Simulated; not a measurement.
# MnPt (P4/mmm): further runs

One crystal, MnPt, is run at these levels: PBEsol; tasks: single point.

All numbers are computed with an electronic-structure code; they aren't measurements. Logs are shortened: lines on timing, memory, paths and dates and some standing lists are left out, and cuts for length are marked.

## 1. The crystal as given

It takes space group P4/mmm (No. 123, tetragonal). Conventional cell: a = 2.830 Å, b = 2.830 Å, c = 3.660 Å, α = 90.00°, β = 90.00°, γ = 90.00°. Pt (site symmetry 4/mmm) has 8 Mn at 2.71 Å and 4 Pt at 2.83 Å as nearest neighbours. Around Mn (site symmetry 4/mmm) lie 8 Pt at 2.71 Å and 4 Mn at 2.83 Å.

## 2. Single point, PBEsol

Input file input.yaml:

```yaml
crystal:
  lattice:
    - [2.83, 0.0, 0.0]
    - [0.0, 2.83, 0.0]
    - [0.0, 0.0, 3.66]
  atoms:
    - { symbol: Pt, position: [0.5, 0.5, 0.5] }
    - { symbol: Mn, position: [0.0, 0.0, 0.0] }
hamiltonian:
  xc: pbesol
  pseudopotentials: { kind: paw }
kpoints:
  mp_grid: { grid: [9, 9, 7] }
scf:
  occupations: { method: fermi_dirac, width: 0.05 }
output:
  forces: true
  stress: true
  eigenvalues: true
  write_density: true
  write_potential: true
  elf: true
  volumetric_format: npy
```

Potentials or basis: built-in PAW.

Command:

```sh
$ dft run input.yaml --threads 2 --pin off --max-ram 5632MiB --backend cpu --events-out ev --progress --plain --runs-dir out
```

What it wrote:

```text
Warning: RAYON_NUM_THREADS=2 ignored (pool sized by the plan → 2); use --threads N
Engine: dft, aarch64-unknown-linux-gnu
Pseudopotentials: kind: paw
Pseudopotential: Pt, paw, valence charge 18, recommended cutoff 420 eV (normal), Pt.paw
Pseudopotential: Mn, paw, valence charge 15, recommended cutoff 420 eV (normal), Mn.paw
Functional definition: PBEsol
  exchange = pbesol_x
  correlation = pbesol_c
Crystal: 2 atoms, lattice volume = 29.313 Å³
Basis set: ecut = 420 eV, 545 PW (Γ), exchange–correlation on 40×40×50 points (8 copies of the dense FFT grid, shifted against one another)
Bands: 21, of which v1, the nominal top of the filled ones, is band 17 counted from 1 (16 counted from 0)
Symmetry: 16 space group operations
Space group: P4/mmm (ITA 123), of the structure as read, at distance tolerance 3.1e-5 Å
k-points: 60 of 567
Non-local potential: Pt, projectors of the file, l = 0: 3, l = 1: 2, l = 2: 2, l = 3: 1
Non-local potential: Mn, projectors of the file, l = 0: 3, l = 1: 2, l = 2: 3, l = 3: 1
PAW form: soft (Blöchl's): semilocal exchange-correlation on the pseudo side does not see the compensation charge
PAW frozen core: Pt, regenerated for the run's functional, and the local potential with it (the file was generated under x = pbe(κ = 0.804, μ = 0.2195149727645171), c = pbe(β = 0.06672455060314922))
PAW frozen core: Mn, regenerated for the run's functional, and the local potential with it (the file was generated under x = pbe(κ = 0.804, μ = 0.2195149727645171), c = pbe(β = 0.06672455060314922))
PAW one-centre angular grid: Pt, 590 points (default); XC on 64 Gauss nodes
PAW one-centre angular grid: Mn, 590 points (default); XC on 64 Gauss nodes
Initial density: superposition of atomic densities (neutral atoms: chi_scale 0, normalization atom), corrected by the library's trained network
Initial wavefunctions: pseudopotential atomic-orbital guess
Functional: x = pbesol(κ = 0.804, μ = 0.12345679012345678), c = pbesol(β = 0.046)
SCF iter   1: F=—  HF=-16252.147784 eV  |F-HF|=—  |Δ(HF+E_count)|=         —  Δρ=1.24e-2  dr2=3.11e-2  ethr=1.77e-3  ⟨swp⟩=4.6  Hψ=4706  notcnv=0
preconditioner: auto → none  [metal: Δε(μ)=0.031 eV  Ē_g=6.050 eV  σ=0.050 eV  W_gap=0.15  n_scr=6 (ndim 8)  ℏωp=28.3 eV  f_vac=0.000  D(μ)=5.53/eV (n_scr^D=98)  sad-step TF]
SCF iter   2: F=—  HF=-16252.143161 eV  |F-HF|=—  |Δ(HF+E_count)|=   4.62e-3  Δρ=4.87e-3  dr2=5.55e-3  ethr=9.42e-5  ⟨swp⟩=2.4  Hψ=2194  notcnv=0
SCF iter   3: F=—  HF=-16252.141847 eV  |F-HF|=—  |Δ(HF+E_count)|=   1.31e-3  Δρ=1.14e-3  dr2=1.63e-4  ethr=1.68e-5  ⟨swp⟩=2.0  Hψ=1988  notcnv=0
SCF iter   4: F=—  HF=-16252.141828 eV  |F-HF|=—  |Δ(HF+E_count)|=   1.88e-5  Δρ=1.04e-3  dr2=1.02e-4  ethr=4.95e-7  ⟨swp⟩=2.3  Hψ=2095  notcnv=0
SCF iter   5: F=—  HF=-16252.141803 eV  |F-HF|=—  |Δ(HF+E_count)|=   2.51e-5  Δρ=1.48e-4  dr2=2.98e-6  ethr=3.10e-7  ⟨swp⟩=1.0  Hψ=1260  notcnv=0
SCF iter   6: F=—  HF=-16252.141830 eV  |F-HF|=—  |Δ(HF+E_count)|=   2.63e-5  Δρ=3.57e-5  dr2=1.73e-7  ethr=9.04e-9  ⟨swp⟩=1.7  Hψ=1513  notcnv=0
SCF iter   7: F=-16252.141830 eV  HF=-16252.141830 eV  |F-HF|=7.28e-11  |Δ(HF+E_count)|=   3.44e-8  Δρ=3.77e-6  dr2=1.34e-9  ethr=3.03e-10  ⟨swp⟩=7.1  Hψ=7390  notcnv=0
SCF 1 converged in 7 iterations: F = -16252.141830 eV  dr2 = 1.34e-9
SCF converged after 7 iterations
Free energy (F): -16252.141830 eV
Harris-Foulkes:  -16252.141830 eV  (|F-HF|=7.28e-11)
Internal energy: -16252.096545 eV  (E = F + TS)
E sigma→0 (E₀):  -16252.119188 eV
Entropy (-TS):   -0.045284 eV (-22.642 meV/atom)
Fermi energy:    19.080197 eV
--- Per-component energies (eV) ---
  E_band       = -383.526956
  E_kinetic    = 938.134814
  E_local      = -3328.677447  (includes V_loc(G=0)·N_el)
  E_nonlocal   = 443.012877
  E_hartree    = 1298.093664
  E_xc         = -372.033831
  E_vxc        = -445.942616  (∫ρ·V_xc dr)
  E_paw        = -10584.537686  (= ΣΔE_a)
  E_vpaw       = -586.242693  (= ΣTr[D̂ρ^β])
  E_aug_tail   = 0.000173  (compensation charges beyond the density's cutoff)
  E_ewald      = -4646.545741
  E_core_change = 0.456631  (= ΣΔE_core)
  E_smearing   = -0.045284  (= −TS)
  E_closure    = -0.000000  (closes the sum)
  Σ components = -16252.141830   (vs F -16252.141830, Δ=0.00e0)
--- Forces (eV/Å), atoms counted from 1 ---
  atom   1  Pt     0.00000000     0.00000000     0.00000000
  atom   2  Mn    -0.00000000    -0.00000000     0.00000000
  max |Σ_I F_I| component: 4.38e-29 eV/Å
--- Stress (GPa, compression-positive) ---
      -33.962360       0.000000       0.000000
        0.000000     -33.962360       0.000000
        0.000000       0.000000     -18.679106
  P = ⅓ Tr σ = -28.8679 GPa (-288.679 kbar)
--- Band table (eV; the first three rows and the last of 60) ---
  k-point 0: bands = ["-79.8227", "-59.8887", "-33.9525", "-33.8755", "-33.8755", "-28.7680", "-28.6913", "-28.6913", "9.9961", "13.3321", "13.3575", "16.1812", "16.1812", "17.4928", "17.9082", "19.0206", "19.7732", "20.0270", "20.0270", "22.2722", "29.8632"]
  k-point 1: bands = ["-79.8227", "-59.8887", "-33.9531", "-33.8752", "-33.8752", "-28.7707", "-28.6916", "-28.6916", "10.2522", "13.4003", "13.4794", "16.2457", "16.2457", "17.5387", "17.7811", "18.8939", "19.7130", "19.7825", "19.7825", "21.1107", "30.4393"]
  k-point 2: bands = ["-79.8226", "-59.8887", "-33.9543", "-33.8745", "-33.8745", "-28.7766", "-28.6925", "-28.6925", "10.9378", "13.5674", "13.7956", "16.4177", "16.4177", "17.4844", "17.6518", "18.2942", "19.2466", "19.2466", "19.3256", "19.5678", "31.9553"]
  k-point 59: bands = ["-79.8069", "-59.8698", "-34.0472", "-34.0467", "-33.9200", "-28.7860", "-28.7858", "-28.7604", "13.4901", "14.3259", "14.3912", "16.2129", "17.0654", "17.0665", "17.6567", "18.9653", "19.1473", "19.9549", "24.2293", "25.9622", "26.1759"]
```

Wall time 1.6 s (2 threads of Arm Neoverse V1, shared host); peak memory 0.32 GiB.

What came out:

* Free energy: -16252.1418 eV
* Pressure: -28.9 GPa
* Band gap on the k mesh: none (metal or under the smearing width)

Caveat: the pressure on the cell as given is tens of GPa; the PAW data sets come from PBE, with cores solved anew for the run's functional, which leaves a small shift of forces and pressure. The run has no spin-orbit coupling, so splittings on Pt are missing.

## 3. Single point, PBEsol, collinear spin, ferromagnetic start

Edit input.yaml of step 2 so:

```diff
@@ -7,3 +7,3 @@
     - { symbol: Pt, position: [0.5, 0.5, 0.5] }
-    - { symbol: Mn, position: [0.0, 0.0, 0.0] }
+    - { symbol: Mn, position: [0.0, 0.0, 0.0], spin: 4.0 }
 hamiltonian:
@@ -11,2 +11,4 @@
   pseudopotentials: { kind: paw }
+magnetization:
+  spin_polarized: true
 kpoints:
```

Potentials or basis: built-in PAW.

Command:

```sh
$ dft run input.yaml --threads 2 --pin off --max-ram 5632MiB --backend cpu --events-out ev --progress --plain --runs-dir out
```

It took 4.8 s on 2 threads of Arm Neoverse V1, shared host; peak memory 0.36 GiB.

Results (log left out):

```
Free energy            : -16252.9998 eV
Pressure               : -4.1 GPa
Band gap on the k mesh : none (metal or under the smearing width)
Net moment             : 4.13 μB per cell
Absolute moment        : 4.22 μB per cell
Site moments           : Pt +0.36; Mn +3.70 μB
```

Stress tensor (GPa, compression positive):
```
-2.87  0.00  0.00
 0.00 -2.87  0.00
 0.00  0.00 -6.70
```

Levels at points of the mesh, in eV from the Fermi level:
Spin up:
| k point | band 17 | band 18 | band 19 | band 20 | band 21 | band 22 |
| --- | --- | --- | --- | --- | --- | --- |
| (0.00, 0.00, 0.00) | -0.41 | -0.08 | -0.08 | 2.84 | 10.24 | 10.37 |
Spin down:
| k point | band 10 | band 11 | band 12 | band 13 | band 14 | band 15 | band 16 | band 17 | band 18 | band 19 |
| --- | --- | --- | --- | --- | --- | --- | --- | --- | --- | --- |
| (0.00, 0.00, 0.00) | -5.35 | -5.33 | -2.32 | -2.32 | -1.05 | 0.44 | 1.64 | 2.53 | 2.63 | 2.63 |

Caveat: the PAW data sets come from PBE, with cores solved anew for the run's functional, which leaves a small shift of forces and pressure.

## 4. Single point, PBEsol, collinear spin, random start

Edit input.yaml of step 3 so:

```diff
@@ -7,3 +7,3 @@
     - { symbol: Pt, position: [0.5, 0.5, 0.5] }
-    - { symbol: Mn, position: [0.0, 0.0, 0.0], spin: 4.0 }
+    - { symbol: Mn, position: [0.0, 0.0, 0.0], spin: 4.77 }
 hamiltonian:
@@ -21,5 +21 @@
   eigenvalues: true
-  write_density: true
-  write_potential: true
-  elf: true
-  volumetric_format: npy
```

Command:

```sh
$ dft run input.yaml --threads 2 --pin off --max-ram 5632MiB --backend cpu --events-out ev --progress --plain --runs-dir out
```

Run time: 4 s. Hardware: 2 threads of Arm Neoverse V1, shared host; peak memory 0.36 GiB.

It converged, with:

```yaml
Free_energy: -16252.9998 eV
Pressure: -4.1 GPa
Band_gap_on_the_k_mesh: none (metal or under the smearing width)
Net_moment: 4.13 μB per cell
Absolute_moment: 4.22 μB per cell
Site_moments: Pt +0.36; Mn +3.70 μB
```

Stress tensor (GPa, compression positive):
```
-2.87  0.00  0.00
 0.00 -2.87  0.00
 0.00  0.00 -6.70
```

Levels at points of the mesh, in eV from the Fermi level:
Spin up:
```
           k point  band 17  band 18  band 19  band 20  band 21  band 22
(0.00, 0.00, 0.00)    -0.41    -0.08    -0.08     2.84    10.24    10.37
```
Spin down:
```tsv
k point	band 12	band 13	band 14	band 15	band 16	band 17
(0.00, 0.00, 0.00)	-2.32	-2.32	-1.05	0.44	1.64	2.53
```

Caveat: the PAW data sets come from PBE, with cores solved anew for the run's functional, which leaves a small shift of forces and pressure.

## 5. The runs side by side

| spin | gap on the mesh (eV) | pressure (GPa) | moment (μB) |
| --- | --- | --- | --- |
| off | none | -28.9 | - |
| collinear, ferromagnetic start | none | -4.1 | 4.13 |
| collinear, random start | none | -4.1 | 4.13 |

Alike in all rows: task single point; level PBEsol; potentials or basis built-in PAW; cell as given; k mesh 9 × 9 × 7; cutoff (eV) 420; smearing fermi-dirac 0.05 eV.

Every run on the cell as given and a fine mesh finds a metal.

Caveats: the PAW data sets come from PBE, with cores solved anew for the run's functional, which leaves a small shift of forces and pressure; the pressure on the cell as given is tens of GPa (some runs).

Total energies depend on the potentials used, so only differences within one code and one set of settings carry meaning.
